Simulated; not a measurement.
# VClO (Pmmn): other levels of theory at one geometry

An exercise on one series of results from a longer session: the logs are not shown, and one member is left open.

Method: DFT at several levels, plane waves, PAW.

### The starting structure

It takes space group Pmmn (No. 59, orthorhombic). Conventional cell: a = 3.372 Å, b = 3.809 Å, c = 9.183 Å, α = 90.00°, β = 90.00°, γ = 90.00°. V (site symmetry mm2) has 4 O at 1.99 to 2.11 Å and 2 Cl at 2.41 Å as nearest neighbours. Around Cl (site symmetry mm2) lie 2 V at 2.41 Å. Around O (site symmetry mm2) lie 4 V at 1.99 to 2.11 Å.

Structure file:

```cif
data_structure
_symmetry_space_group_name_H-M 'Pmmn:1'
_symmetry_Int_Tables_number 59
_cell_length_a 3.3721
_cell_length_b 3.8093
_cell_length_c 9.1832
_cell_angle_alpha 90.000
_cell_angle_beta 90.000
_cell_angle_gamma 90.000
_cell_volume 117.96
loop_
_atom_site_label
_atom_site_type_symbol
_atom_site_symmetry_multiplicity
_atom_site_Wyckoff_symbol
_atom_site_fract_x
_atom_site_fract_y
_atom_site_fract_z
_atom_site_occupancy
V1 V 2 b 0.00000 0.50000 0.10179 1
Cl1 Cl 2 a 0.50000 0.50000 0.28879 1
O1 O 2 a 0.50000 0.50000 0.96283 1
```

An earlier run at PBE+U (U_eff = 3.2 eV on V 3d) left this cell at 19.661 Å³/atom and -0.05 GPa (6×6×2 mesh), mesh gap 1.75 eV, moments in the atoms' spheres V 1.56 μB.

Levels to run: PBE+U with U = 5 eV on V 3d; PBE+U with U = 6 eV on V 3d; PBE+U with U = 2 eV on V 3d; PBE+U+SOC with U = 3.2 eV on V 3d, moments along [001]; PBE+U+SOC with U = 3.2 eV on V 3d, moments along [111]. Hardware: 4 threads of Arm Neoverse N1, shared host.

Set-up of the first run:

Contents of input.yaml:

```yaml
crystal:
  lattice:
    - [3.3721329757, 0.0, 0.0]
    - [0.0, 3.8093397991, 0.0]
    - [0.0, 0.0, 9.1832108128]
  atoms:
    - { symbol: V, position: [0.0, 0.5, 0.101794031], spin: 1.72 }
    - { symbol: V, position: [0.5, 0.0, 0.898205969], spin: 1.72 }
    - { symbol: Cl, position: [0.5, 0.5, 0.2887870829] }
    - { symbol: Cl, position: [0.0, 0.0, 0.7112129171] }
    - { symbol: O, position: [0.5, 0.5, 0.9628300646] }
    - { symbol: O, position: [0.0, 0.0, 0.0371699354] }
basis:
  ecutwfc: 420
  ecutrho_ratio: 4
kpoints:
  mp_grid: { grid: [6, 6, 2] }
hamiltonian:
  xc: pbe
  hubbard: { sites: [{ species: V, l: d, u_eff: 5.0 }] }
scf:
  occupations: { method: gaussian, width: 0.05 }
  lower_state_search: "off"
output:
  forces: true
  stress: true
  eigenvalues: true
  populations: true
  hubbard: { sites: [{ species: V, l: d }] }
  dos: { projected: true, de: 0.02 }
magnetization:
  spin_polarized: true
checkpoint:
  read: start.run
  write: ck
  compress: false
  write_wavefunctions: false
  write_every: 100000
```

start.run holds the state of a PBE+U run on this cell.

Command:

```console
$ dft run input.yaml --threads 4 --pin off --max-ram 7168MiB --backend cpu --events-out ev --progress --plain --runs-dir out
```

Steps of the session up to this table: PBE+U with U = 5 eV on V 3d; PBE+U with U = 6 eV on V 3d; PBE+U with U = 2 eV on V 3d; Seeding on a coarse mesh: PBE+U+SOC with U = 3.2 eV on V 3d, moments along [001]; PBE+U+SOC with U = 3.2 eV on V 3d, moments along [001]; Seeding on a coarse mesh: PBE+U+SOC with U = 3.2 eV on V 3d, moments along [111]; PBE+U+SOC with U = 3.2 eV on V 3d, moments along [111].

One of the session's tables, all rows but one given; the rest of the session is left out.

| level | gap on the mesh (eV) | largest spin moment (μB) |
| --- | --- | --- |
| PBE+U with U = 3.2 eV on V 3d | 1.75 | 1.56 |
| PBE+U with U = 2 eV on V 3d | ? | ? |
| PBE+U with U = 5 eV on V 3d | 2.68 | 1.58 |
| PBE+U with U = 6 eV on V 3d | 3.08 | 1.59 |
| PBE+U+SOC with U = 3.2 eV on V 3d, moments along [001] | 1.75 | 1.56 |
| PBE+U+SOC with U = 3.2 eV on V 3d, moments along [111] | 1.76 | 1.56 |

Q: Estimate the row for PBE+U with U = 2 eV on V 3d from the others.

**Answer.** gap on the mesh (eV): 0.94; largest spin moment (μB): 1.55. In the column «gap on the mesh (eV)» it is the lowest.

The gap is widest with PBE+U with U = 6 eV on V 3d (3.08 eV) and narrowest with PBE+U with U = 2 eV on V 3d (0.94 eV). Runs that start from the base's state can stay on it, so another U may have a lower state that wasn't reached. Total energies of different levels have different zeros and can't be compared.

Limits of these values: Warnings in the runs' records: stress scf threshold loose, stability check not made.

Timing: 8 timed runs behind this (inputs of 6 atoms) took 13 s to 1.9 min of wall time each (median 56 s), on 4 threads of Arm Neoverse N1. Of these: PBE+U single point (3 runs), 13 to 15 s each; PBE+U single point with spin-orbit coupling (4 runs), 56 s to 1.9 min each. This isn't a like-for-like benchmark. The machines were shared, and the program was a development build.
